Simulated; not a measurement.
Molecular dynamics on a 1×1×1 supercell (3 atoms) of ZnCl2 (R-3m), relaxed with r2SCAN+rVV10. Forces come from PBE in a PAW code: Langevin thermostat and barostat (NPT), 1000 K, steps of 1.5 fs. Spin polarisation is off, nuclei are classical, and the run is far too short for thermal averages.

```yaml
crystal:
  lattice:
    - [1.767269183, 1.0203333386, 5.8091232317]
    - [-1.767269183, 1.0203333386, 5.8091232317]
    - [0.0, -2.0406666771, 5.8091232317]
  atoms:
    - { symbol: Zn, position: [0.0, 0.0, 0.0] }
    - { symbol: Cl, position: [0.2551240689, 0.2551240689, 0.2551240689] }
    - { symbol: Cl, position: [0.7448759311, 0.7448759311, 0.7448759311] }
kpoints:
  mp_grid: { grid: [4, 4, 4] }
hamiltonian:
  xc: pbe
scf:
  occupations: { method: fermi_dirac, width: 0.086 }
md:
  ensemble: npt_langevin
  temperature: 1000
  timestep: 1.5
  n_steps: 20
  initial_velocities: maxwell_boltzmann
  seed: 9484
```

Command: `dft run input.yaml --threads 4 --pin off --max-ram 3686MiB --backend cpu --events-out ev --progress --plain --runs-dir out`.

Question: It ran on 4 threads of Arm Neoverse V1, with other jobs on the host. About how long did it take, and what peak of host memory did it reach?

Answer: About 22 s, with a peak of 0.43 GiB.

Question: How do temperature and energy develop?

Answer: The temperature starts at 667 K, is lowest at step 2 (397 K, 3 fs) and ends at 672 K. The first value is 2/3 of the setting, since velocities are drawn without the motion of the centre of mass and T is counted over all atoms.

| step | t (fs) | T (K) | free energy F from step 0 (meV/atom) | kinetic energy (meV/atom) | pressure (GPa) | volume (Å³/atom) | largest force (eV/Å) |
| --- | --- | --- | --- | --- | --- | --- | --- |
| 0 | 0 | 667 | 0.0 | 86.2 | 3.55 | 20.95 | 0.12 |
| 1 | 1.5 | 548 | 0.5 | 70.8 | 3.64 | 20.95 | 0.19 |
| 2 | 3 | 397 | 1.3 | 51.3 | 3.68 | 20.95 | 0.25 |
| 3 | 4.5 | 474 | 2.3 | 61.2 | 3.84 | 20.95 | 0.31 |
| 4 | 6 | 439 | 3.3 | 56.7 | 3.92 | 20.96 | 0.37 |
| 5 | 7.5 | 400 | 4.2 | 51.7 | 3.96 | 20.97 | 0.41 |
| 6 | 9 | 460 | 4.8 | 59.4 | 4.02 | 21.00 | 0.44 |
| 7 | 10.5 | 487 | 5.3 | 62.9 | 4.05 | 21.03 | 0.46 |
| 8 | 12 | 524 | 6.2 | 67.7 | 4.12 | 21.05 | 0.49 |
| 9 | 13.5 | 623 | 7.4 | 80.5 | 4.28 | 21.07 | 0.52 |
| 10 | 15 | 604 | 8.5 | 78.1 | 4.32 | 21.10 | 0.55 |
| 11 | 16.5 | 673 | 9.0 | 87.0 | 4.35 | 21.15 | 0.55 |
| 12 | 18 | 663 | 9.8 | 85.7 | 4.36 | 21.19 | 0.57 |
| 13 | 19.5 | 842 | 11.6 | 108.9 | 4.60 | 21.22 | 0.60 |
| 14 | 21 | 759 | 13.7 | 98.1 | 4.71 | 21.24 | 0.64 |
| 15 | 22.5 | 870 | 15.5 | 112.5 | 4.90 | 21.27 | 0.65 |
| 16 | 24 | 832 | 17.0 | 107.5 | 4.94 | 21.31 | 0.66 |
| 17 | 25.5 | 731 | 17.9 | 94.4 | 4.85 | 21.35 | 0.65 |
| 18 | 27 | 633 | 18.2 | 81.8 | 4.70 | 21.40 | 0.63 |
| 19 | 28.5 | 707 | 18.4 | 91.4 | 4.67 | 21.45 | 0.61 |
| 20 | 30 | 672 | 18.4 | 86.8 | 4.52 | 21.49 | 0.62 |

Positions (Å) and forces (eV/Å) at step 20:
```
cell (Å): 1.782 1.029 5.859; -1.782 1.029 5.859; 0.000 -2.058 5.859
Zn   0.047   0.116  -0.014    -0.134  -0.130  -0.112
Cl  -0.212   0.029   4.485     0.324   0.005  -0.460
Cl   0.082  -0.026  13.001    -0.189   0.125   0.572
```
